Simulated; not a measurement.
Input and command of a calculation (plane waves; scalar-relativistic PAW potentials unless the input names others):

```yaml
crystal:
  lattice:
    - [0.0, 2.69925225, 2.69925225]
    - [2.69925225, 0.0, 2.69925225]
    - [2.69925225, 2.69925225, 0.0]
  atoms:
    - { symbol: Cs, position: [0.25, 0.25, 0.25] }
    - { symbol: Cs, position: [0.75, 0.75, 0.75] }
    - { symbol: W, position: [0.0, 0.0, 0.0], spin: 1.21 }
    - { symbol: Cl, position: [0.2325692422, 0.7674307578, 0.7674307578] }
    - { symbol: Cl, position: [0.7674307578, 0.2325692422, 0.7674307578] }
    - { symbol: Cl, position: [0.7674307578, 0.2325692422, 0.2325692422] }
    - { symbol: Cl, position: [0.2325692422, 0.7674307578, 0.2325692422] }
    - { symbol: Cl, position: [0.7674307578, 0.7674307578, 0.2325692422] }
    - { symbol: Cl, position: [0.2325692422, 0.2325692422, 0.7674307578] }
basis:
  ecutwfc: 420
kpoints:
  mp_grid: { grid: [6, 6, 6] }
hamiltonian:
  xc: pbesol
scf:
  occupations: { method: gaussian, width: 0.1 }
  max_iter: 50
output:
  forces: true
  eigenvalues: true
  stress: true
magnetization:
  spin_polarized: true
```

```bash
dft run input.yaml --threads 1 --pin off --max-ram 2560MiB --backend cpu --events-out ev --progress --plain --runs-dir out
```

Abridged log:
```
Basis set: ecut = 420 eV, 749 PW (Γ), exchange–correlation on 54×54×54 points (8 copies of the dense FFT grid, shifted against one another)
Bands: 47, of which v1, the nominal top of the filled ones, is band 37 counted from 1 (36 counted from 0)
Symmetry: 48 space group operations
k-points: 16 of 216
SCF iter   1: F=—  HF=-27147.080026 eV  |F-HF|=—  |Δ(HF+E_count)|=         —  Δρ=1.25e-1 (↑1.04e-1 ↓1.25e-1) dr2=2.42e1  dr2_m=2.34e-1  M=0.080 μB ∫|m|=0.088 μB  β_m=0.30  ethr=3.10e-3  ⟨swp⟩=15.2  Hψ=11605  notcnv=0  defer=4
Mixer restart at iter 1: flushing history
spin=Collinear: Kerker preconditioning applied to the charge; magnetization (m = ρ↑ − ρ↓) channel mixes plain (no charge-response kernel on spin).
SCF iter   2: F=—  HF=-27209.417044 eV  |F-HF|=—  |Δ(HF+E_count)|=    6.23e1  Δρ=9.73e-2 (↑8.07e-2 ↓9.73e-2) dr2=1.57e1  dr2_m=1.21e-1  M=0.047 μB ∫|m|=0.064 μB  β_m=0.65  ethr=3.10e-3  ⟨swp⟩=3.5  Hψ=3385  notcnv=0  defer=106
SCF iter   3: F=—  HF=-27279.059946 eV  |F-HF|=—  |Δ(HF+E_count)|=    6.96e1  Δρ=1.37e-2 (↑1.37e-2 ↓1.34e-2) dr2=1.07e-1  dr2_m=1.12e-4  M=-0.006 μB ∫|m|=0.007 μB  β_m=0.74  ethr=3.10e-3  ⟨swp⟩=5.2  Hψ=4118  notcnv=0  defer=106
SCF iter   4: F=—  HF=-27279.282183 eV  |F-HF|=—  |Δ(HF+E_count)|=   2.22e-1  Δρ=5.23e-3 (↑5.12e-3 ↓5.23e-3) dr2=3.40e-2  dr2_m=2.62e-5  M=0.000 μB ∫|m|=0.002 μB  β_m=0.81  ethr=1.45e-4  ⟨swp⟩=3.2  Hψ=3357  notcnv=0  defer=112
SCF iter   5: F=—  HF=-27279.274289 eV  |F-HF|=—  |Δ(HF+E_count)|=   7.89e-3  Δρ=9.95e-4 (↑9.95e-4 ↓9.79e-4) dr2=1.28e-3  dr2_m=2.32e-7  M=0.000 μB ∫|m|=0.000 μB  β_m=0.91  ethr=4.59e-5  ⟨swp⟩=2.1  Hψ=2525  notcnv=0  defer=112
SCF iter   6: F=—  HF=-27279.274428 eV  |F-HF|=—  |Δ(HF+E_count)|=   1.39e-4  Δρ=1.56e-4 (↑1.55e-4 ↓1.56e-4) dr2=2.08e-5  dr2_m=9.20e-9  M=0.000 μB ∫|m|=0.000 μB  β_m=0.95  ethr=1.73e-6  ⟨swp⟩=2.4  Hψ=2693  notcnv=0  defer=112
SCF iter   7: F=—  HF=-27279.274426 eV  |F-HF|=—  |Δ(HF+E_count)|=   1.74e-6  Δρ=3.29e-5 (↑3.29e-5 ↓3.27e-5) dr2=1.88e-6  dr2_m=4.06e-10  M=0.000 μB ∫|m|=0.000 μB  β_m=0.94  ethr=2.81e-8  ⟨swp⟩=2.8  Hψ=2832  notcnv=0  defer=112
SCF iter   8: F=—  HF=-27279.274425 eV  |F-HF|=—  |Δ(HF+E_count)|=   9.59e-7  Δρ=8.01e-6 (↑7.60e-6 ↓8.01e-6) dr2=7.92e-8  dr2_m=5.11e-11  M= 0.000 μB ∫|m|=0.000 μB  β_m=0.97  ethr=2.54e-9  ⟨swp⟩=3.1  Hψ=3411  notcnv=0  defer=112
SCF iter   9: F=-27279.274425 eV  HF=-27279.274425 eV  |F-HF|=1.49e-9  |Δ(HF+E_count)|=   7.87e-8  Δρ=1.28e-6 (↑1.28e-6 ↓1.27e-6) dr2=2.00e-9  dr2_m=9.56e-13  M= 0.000 μB ∫|m|=0.000 μB  ethr=1.07e-10  ⟨swp⟩=15.7  Hψ=8995  notcnv=0
SCF 1 converged in 9 iterations: F = -27279.274425 eV  dr2 = 2.00e-9
WARN: the starting moments were not kept: the SCF closed with an absolute magnetisation of 6.2e-7 μB, where they sum to 1.21 μB in size (1 site). That is at most 0.1 of that sum. Measured as dr2_m measures the in/out step, that magnetisation stands 3.2e-14 eV from none, at or under the dr2_threshold of 1.0e-7 eV: it is no larger than a step whose dr2_m would equal this threshold. The system may hold no moment; this SCF shows only that its start led to no more than that. To try another start: raise the starting moments (crystal.atoms[].spin, magnetization.per_species, magnetization.initial_magn ...
SCF converged after 9 iterations
Magnetization:  0.0000 μB (37.0000 up, 37.0000 down)
Absolute magnetization: 0.0000 μB (∫|ρ↑−ρ↓|, with the PAW one-centre terms)
Spin contamination: 0.0000 ħ² per cell (⟨S²⟩ above its minimum at these occupations)
Per-site moments (μB) at R_I (Å): [(-4.30521259e-8, 0.78827834), (-4.30521258e-8, 0.78827834), (-9.57650058e-9, 0.51790451), (-1.72908397e-8, 0.51790451), (-1.72908398e-8, 0.51790451), (-1.72908397e-8, 0.51790451), (-1.72908397e-8, 0.51790451), (-1.72908397e-8, 0.51790451), (-1.72908398e-8, 0.51790451)]
Free energy (F): -27279.274425 eV
Harris-Foulkes:  -27279.274425 eV  (|F-HF|=1.49e-9)
Internal energy: -27279.260712 eV  (E = F + TS)
E sigma→0 (E₀):  -27279.267569 eV
Entropy (-TS):   -0.013713 eV (-1.524 meV/atom)
Fermi energy:    58.494474 eV
--- Forces (eV/Å), atoms counted from 1 ---
  atom   1  Cs     0.00000000     0.00000000     0.00000000
  atom   2  Cs     0.00000000     0.00000000     0.00000000
  atom   3  W      0.00000000     0.00000000     0.00000000
  atom   4  Cl  -208.26425094     0.00000000     0.00000000
  atom   5  Cl     0.00000000  -208.26425094     0.00000000
  atom   6  Cl   208.26425094     0.00000000     0.00000000
  atom   7  Cl     0.00000000   208.26425094     0.00000000
  atom   8  Cl     0.00000000     0.00000000  -208.26425094
  atom   9  Cl     0.00000000     0.00000000   208.26425094
--- Stress (GPa, compression-positive) ---
     3698.807169       0.000000       0.000000
        0.000000    3698.807169       0.000000
        0.000000       0.000000    3698.807169
  P = ⅓ Tr σ = 3698.8072 GPa (36988.072 kbar)
```

Question: The run was meant for a cell not far from equilibrium. What should be changed?

Answer: The fault is a lattice far too small (lattice vectors times 0.529). Setting it back cures it. The run converged all the same, with an energy at zero smearing 58.5 eV/atom above the reference's, pressure 3698.81 GPa, largest force 208.264 eV/Å, no gap on the mesh, so convergence alone doesn't show that an input is right. A reference run of the cell with lattice vectors 0.0000 5.1008 5.1008; 5.1008 0.0000 5.1008; 5.1008 5.1008 0.0000 Å and the atoms in their places converged, and the end of its own relaxation has pressure -0.03 GPa, largest force 0.006 eV/Å, no gap on the mesh.

The run took 11 s on 1 thread of Arm Neoverse V1, with other jobs on the host, peak memory 0.44 GiB.